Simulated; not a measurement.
Input and command of a calculation (plane waves; scalar-relativistic PAW potentials unless the input names others):

```yaml
crystal:
  lattice:
    - [0.0, 3.54219918, 3.54219918]
    - [3.54219918, 0.0, 3.54219918]
    - [3.54219918, 3.54219918, 0.0]
  atoms:
    - { symbol: Na, position: [0.0, 0.0, 0.0] }
    - { symbol: Na, position: [0.25, 0.25, 0.25] }
    - { symbol: In, position: [0.5, 0.5, 0.5] }
    - { symbol: In, position: [0.75, 0.75, 0.75] }
basis:
  ecutwfc: "300 eV"
kpoints:
  mp_grid: { grid: [10, 10, 10] }
hamiltonian:
  xc: pbesol
scf:
  occupations: { method: gaussian, width: 0.1 }
output:
  forces: true
  eigenvalues: true
  stress: true
```

```bash
dft run input.yaml --threads 1 --pin off --max-ram 1331MiB --backend cpu --events-out ev --progress --plain --runs-dir out
```

Abridged log:
```
Warning: basis.ecutwfc = 300 eV is below the records' recommended 420 eV, and the density's cutoff is lower with it unless basis.ecutrho_ratio is high enough to keep the records' density cutoff: compare with a run at a higher cutoff
Pseudopotentials: kind: paw
Pseudopotential: Na, paw, valence charge 9, recommended cutoff 420 eV (normal)
Pseudopotential: In, paw, valence charge 13, recommended cutoff 420 eV (normal)
Functional definition: PBEsol
Crystal: 4 atoms, lattice volume = 88.889 Å³
Basis set: ecut = 300 eV, 1067 PW (Γ), exchange–correlation on 60×60×60 points (8 copies of the dense FFT grid, shifted against one another)
Bands: 27, of which v1, the nominal top of the filled ones, is band 22 counted from 1 (21 counted from 0)
Symmetry: 48 space group operations
Space group: Fd-3m (ITA 227), of the structure as read, at distance tolerance 4.5e-5 Å
k-points: 47 of 1000
Initial density: superposition of atomic densities (neutral atoms: chi_scale 0, normalization atom), corrected by the library's trained network
Initial wavefunctions: pseudopotential atomic-orbital guess
Functional: x = pbesol(κ = 0.804, μ = 0.12345679), c = pbesol(β = 0.046)
SCF iter   1: F=—  HF=-14002.892015 eV  |F-HF|=—  |Δ(HF+E_count)|=         —  Δρ=6.93e-3  dr2=1.81e-2  ethr=1.77e-3  ⟨swp⟩=5.4  Hψ=5036  notcnv=0
SCF iter   2: F=—  HF=-14002.880924 eV  |F-HF|=—  |Δ(HF+E_count)|=   1.11e-2  Δρ=3.04e-3  dr2=4.16e-3  ethr=4.11e-5  ⟨swp⟩=3.0  Hψ=2699  notcnv=0
SCF iter   3: F=—  HF=-14002.879993 eV  |F-HF|=—  |Δ(HF+E_count)|=   9.31e-4  Δρ=5.33e-4  dr2=4.45e-4  ethr=9.46e-6  ⟨swp⟩=2.0  Hψ=1993  notcnv=0
SCF iter   4: F=—  HF=-14002.879929 eV  |F-HF|=—  |Δ(HF+E_count)|=   6.39e-5  Δρ=2.62e-4  dr2=1.41e-4  ethr=1.01e-6  ⟨swp⟩=2.5  Hψ=1917  notcnv=0
SCF iter   5: F=—  HF=-14002.879876 eV  |F-HF|=—  |Δ(HF+E_count)|=   5.25e-5  Δρ=8.16e-5  dr2=1.44e-5  ethr=3.21e-7  ⟨swp⟩=2.1  Hψ=1466  notcnv=0
SCF iter   6: F=—  HF=-14002.879882 eV  |F-HF|=—  |Δ(HF+E_count)|=   6.07e-6  Δρ=2.72e-5  dr2=6.30e-7  ethr=3.28e-8  ⟨swp⟩=2.0  Hψ=1426  notcnv=0
SCF iter   7: F=-14002.879882 eV  HF=-14002.879882 eV  |F-HF|=4.71e-8  |Δ(HF+E_count)|=   8.74e-8  Δρ=1.01e-5  dr2=4.78e-8  ethr=2.27e-10  ⟨swp⟩=7.0  Hψ=4988  notcnv=0
SCF 1 converged in 7 iterations: F = -14002.879882 eV  dr2 = 4.78e-8
SCF converged after 7 iterations
Free energy (F): -14002.879882 eV
Harris-Foulkes:  -14002.879882 eV  (|F-HF|=4.71e-8)
Internal energy: -14002.875366 eV  (E = F + TS)
E sigma→0 (E₀):  -14002.877624 eV
Entropy (-TS):   -0.004517 eV (-1.129 meV/atom)
Fermi energy:    8.535227 eV
--- Forces (eV/Å), atoms counted from 1 ---
  atom   1  Na     0.00000000     0.00000000     0.00000000
  atom   2  Na     0.00000000     0.00000000     0.00000000
  atom   3  In     0.00000000     0.00000000     0.00000000
  atom   4  In     0.00000000     0.00000000     0.00000000
--- Stress (GPa, compression-positive) ---
        3.158140       0.000000       0.000000
        0.000000       3.158140       0.000000
        0.000000       0.000000       3.158140
  P = ⅓ Tr σ = 3.1581 GPa (31.581 kbar)
```

Apart from outputs and empty bands, the input differs from a reference run on usual settings in basis.ecutwfc: 420 → "300 eV". The reference, at the same geometry (not necessarily relaxed), gave pressure 3.14 GPa, largest force 0.000 eV/Å, no gap on the mesh. This run converged in 7 SCF iterations (reference: 7) with an energy at zero smearing 56.62 meV/atom above the reference's, pressure 3.16 GPa, largest force 0.000 eV/Å, no gap on the mesh. Its cutoff is looser than usual, and the result moved.

Cost: of two timed runs behind this (inputs of 4 atoms), the shorter took 11 s of wall time and the longer 19 s, on one thread (processor not recorded). For example: PBEsol single point, 19 s. The program was a development build.
